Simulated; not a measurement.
GdIn3:

```
Gd In
1.0
     4.63934    0.00000    0.00000
     0.00000    4.63934    0.00000
     0.00000    0.00000    4.63934
Gd In
1 3
Direct
  0.00000 0.00000 0.00000
  0.50000 0.50000 0.00000
  0.00000 0.50000 0.50000
  0.50000 0.00000 0.50000
```

The cell comes from a database or a generator and needn't be the stable form of this composition.

A run of the program on this cell left the log below. Logs are shortened: lines on timing, memory, paths and dates and some standing lists are left out, and cuts for length are marked.

```text
Warning: RAYON_NUM_THREADS=2 ignored (pool sized by the plan → 2); use --threads N
Engine: dft, aarch64-unknown-linux-gnu
Pseudopotentials: kind: paw
Pseudopotential: Gd, paw, valence charge 18, recommended cutoff 420 eV (normal), Gd.paw
Pseudopotential: In, paw, valence charge 13, recommended cutoff 420 eV (normal), In.paw
Functional definition: PBE
  parameter kappa = 0.804
  parameter beta = 0.06672455060314922
  exchange = pbe_x(kappa = kappa, mu = beta*pi^2/3)
  correlation = pbe_c(beta = beta)
Crystal: 4 atoms, lattice volume = 99.855 Å³
Basis set: ecut = 420 eV, 1935 PW (Γ), exchange–correlation on 64×64×64 points (8 copies of the dense FFT grid, shifted against one another)
Bands: 39, of which v1, the nominal top of the filled ones, is band 29 counted from 1 (28 counted from 0)
Symmetry: 48 space group operations
Space group: Pm-3m (ITA 221), of the structure as read, at distance tolerance 4.6e-5 Å
Magnetic group: BNS 221.92 (UNI 1594), of the structure as read, at distance tolerance 4.6e-5 Å
k-points: 20 of 216
Non-local potential: Gd, projectors of the file, l = 0: 3, l = 1: 2, l = 2: 2, l = 3: 3
Non-local potential: In, projectors of the file, l = 0: 2, l = 1: 2, l = 2: 2, l = 3: 2
PAW form: soft (Blöchl's): semilocal exchange-correlation on the pseudo side does not see the compensation charge
PAW one-centre angular grid: Gd, 590 points (default); XC on 64 Gauss nodes
PAW one-centre angular grid: In, 590 points (default); XC on 64 Gauss nodes
Initial density: superposition of atomic densities (chi_scale 0.1, normalization cell, long waves kept (reshape's long-wave potential 0.00 eV rms))
Starting moments: Σ|m| = 7 μB on 1 of 4 sites
Initial wavefunctions: pseudopotential atomic-orbital guess
Functional: x = pbe(κ = 0.804, μ = 0.2195149727645171), c = pbe(β = 0.06672455060314922)
[... 115 lines left out ...]
  E_vpaw       = -1006.831464  (= ΣTr[D̂ρ^β])
  E_aug_tail   = 0.000077  (compensation charges beyond the density's cutoff)
  E_ewald      = -6253.917327
  E_smearing   = -0.011059  (= −TS)
  E_closure    = -0.000000  (closes the sum)
  Σ components = -26126.516131   (vs F -26126.516131, Δ=0.00e0)
--- Forces (eV/Å), atoms counted from 1 ---
  atom   1  Gd     0.00000000     0.00000000    -0.00000000
  atom   2  In     0.00000000    -0.00000000    -0.00000000
  atom   3  In    -0.00000000    -0.00000000     0.00000000
  atom   4  In    -0.00000000     0.00000000     0.00000000
  max |Σ_I F_I| component: 1.68e-29 eV/Å
--- Stress (GPa, compression-positive) ---
       19.971356       0.000000       0.000000
        0.000000      19.971356      -0.000000
        0.000000      -0.000000      19.971356
  P = ⅓ Tr σ = 19.9714 GPa (199.714 kbar)
--- Band table (eV; the first three rows and the last of 40) ---
  k-point 0 ↑: bands = ["-28.8128", "-6.3771", "-6.3771", "-6.3771", "0.5513", "0.5739", "0.5739", "0.5739", "0.8426", "0.8426", "1.1164", "1.1164", "1.1164", "1.2846", "1.2846", "1.5148", "1.5609", "1.5609", "1.5609", "5.3618", "11.6091", "11.6091", "11.6091", "11.6277", "11.6277", "11.6277", "11.6540", "12.8705", "12.8705", "14.1832", "14.1832", "14.1832", "18.0869", "18.0869", "18.0869", "19.2086", "20.4343", "20.4343", "20.4343"]
  k-point 1 ↑: bands = ["-28.8122", "-6.4096", "-6.3809", "-6.3809", "0.5883", "0.6008", "0.6327", "0.6327", "0.8639", "0.8864", "1.1017", "1.1319", "1.1319", "1.2512", "1.2855", "1.4823", "1.4889", "1.4889", "1.5610", "5.6439", "11.3193", "11.6086", "11.6210", "11.6210", "11.6356", "11.6356", "11.6548", "11.7640", "13.0689", "14.1364", "14.1364", "15.1835", "17.7290", "17.7290", "18.0885", "18.2376", "19.8252", "21.2424", "21.3277"]
  k-point 2 ↑: bands = ["-28.8109", "-6.4732", "-6.3885", "-6.3885", "0.6200", "0.7242", "0.7953", "0.7953", "0.9091", "0.9956", "1.0694", "1.1551", "1.1558", "1.1558", "1.2837", "1.3077", "1.3077", "1.3993", "1.5611", "6.4589", "9.5143", "11.5779", "11.6348", "11.6348", "11.6563", "11.6563", "11.6644", "11.6644", "13.6394", "13.9627", "13.9627", "16.3334", "16.5520", "17.6865", "17.6865", "18.0919", "20.0324", "20.9967", "21.1738"]
  k-point 19 ↓: bands = ["-25.7698", "-4.2978", "-4.2978", "-4.2978", "0.7304", "0.7304", "0.7304", "0.7640", "0.8845", "0.8845", "0.8845", "1.1464", "1.1464", "1.1464", "1.1988", "1.1988", "1.4954", "1.4954", "1.4954", "10.5654", "10.5654", "10.5654", "11.1197", "13.6363", "13.6363", "13.6363", "16.7440", "16.7440", "16.7440", "16.8002", "16.8002", "16.8002", "16.8959", "19.3267", "20.2106", "20.2106", "22.2617", "22.2617", "22.2617"]
--- Relaxed structure (5 steps of the walk, 5 accepted, 1 SCFs on fresh bases) ---
  F+E_penalty+E_count = -26126.51613068 eV   max|allowed force component| = 8.415e-30 eV/Å   (the final SCF, on the basis selected at the relaxed cell)
  cell:  # Å, volume = 81.5201 Å³
    - [4.335989123941879, 4.622231866529366e-33, 0.0]
    - [5.1358131850326285e-33, 4.335989123941879, -6.740754805355325e-34]
    - [2.5679065925163143e-34, -6.740754805355325e-34, 4.335989123941879]
  atoms:
    - { symbol: Gd, position: [-1.7188982078698864e-35, 6.053981109653687e-36, 5.405340276449678e-36] }
    - { symbol: In, position: [0.5, 0.5, -2.378349721633715e-36] }
    - { symbol: In, position: [3.999951804610179e-36, 0.5, 0.5] }
    - { symbol: In, position: [0.5, -3.459417776868987e-36, 0.5] }
```

Question: What input gives this log?

Answer: Relaxation of cell and atoms with PBE, collinear spin, ferromagnetic start. The files as run (others can give the same):

input.yaml
```yaml
crystal:
  lattice:
    - [4.63934027, 0.0, 0.0]
    - [0.0, 4.63934027, 0.0]
    - [0.0, 0.0, 4.63934027]
  atoms:
    - { symbol: Gd, position: [0.0, 0.0, 0.0], spin: 7.0 }
    - { symbol: In, position: [0.5, 0.5, 0.0] }
    - { symbol: In, position: [0.0, 0.5, 0.5] }
    - { symbol: In, position: [0.5, 0.0, 0.5] }
hamiltonian:
  xc: pbe
  pseudopotentials: { kind: paw }
magnetization:
  spin_polarized: true
kpoints:
  mp_grid: { grid: [6, 6, 6] }
scf:
  occupations: { method: fermi_dirac, width: 0.05 }
output:
  forces: true
  stress: true
  eigenvalues: true
relax:
  f_tol: 0.01
  max_steps: 40
  cell: { stress_tol: 0.05, p_target: 20.0 }
```

Potentials or basis: built-in PAW.
Run with:
```console
$ dft run input.yaml --threads 2 --pin off --max-ram 5632MiB --backend cpu --events-out ev --progress --plain --runs-dir out
```

Caveat: the volume moved by over 15 %; the plane-wave basis is chosen anew once the cell has moved, so the energies of steps on either side of that aren't comparable; spin-orbit coupling is left out, which moves the levels of the heavy elements; without U or exact exchange the f levels are misplaced, which can shift volumes.

The PBE cell relaxation behind this (4 atoms in its input) needed 30 s of wall time on 2 threads of Arm Neoverse V2, with a peak memory of 0.47 GiB. The host was shared with other jobs. The program was a development build.
